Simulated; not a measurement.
Runs of the program on CO2. It takes space group I-42d (No. 122, tetragonal). The conventional cell has a = 3.949 Å, b = 3.949 Å, c = 6.028 Å, α = 90.00°, β = 90.00°, γ = 90.00°. O (site symmetry 2) is surrounded by 2 C at 1.40 Å. C (site symmetry -4) has 4 O at 1.40 Å as nearest neighbours. The cell comes from a database or a generator and needn't be the stable form of this composition.

```csv
task,level,cutoff (eV),basis error allowed,gap on the mesh (eV),pressure (GPa),largest force (eV/Å)
single point,PBEsol,607,0.001 eV/atom,7.58,-6.3,0.19
band structure,r2SCAN,556,0.002 eV/atom,(b),-7.8,0.26
band structure,LDA,559,0.002 eV/atom,(a),-13.4,0.50
band structure,PBEsol,556,0.002 eV/atom,7.58,-6.3,0.19
```

Alike in all rows: potentials or basis all-electron LAPW, scalar-relativistic; no spin polarisation; cell as given; k mesh 9 × 9 × 9; smearing fermi-dirac 0.05 eV.

**Question.** Estimate the missing entries.

**Answer.** (a) 7.45; (b) 8.49.

Caveats: an odd mesh through Γ misses points on the zone boundary, where band edges often lie (some runs).

Not every run made on this cell is shown here.

Wall time of the runs with 6 atoms in the input: PBEsol single point, 31 s; PBEsol band structure, 63 s; LDA band structure, 68 s; r2SCAN band structure, 75 s. They ran on 4 threads of Arm Neoverse V2 or Intel Xeon at 2.5 GHz (Skylake/Cascade Lake). This isn't a like-for-like benchmark. The hosts were shared with other jobs. The program was a development build.
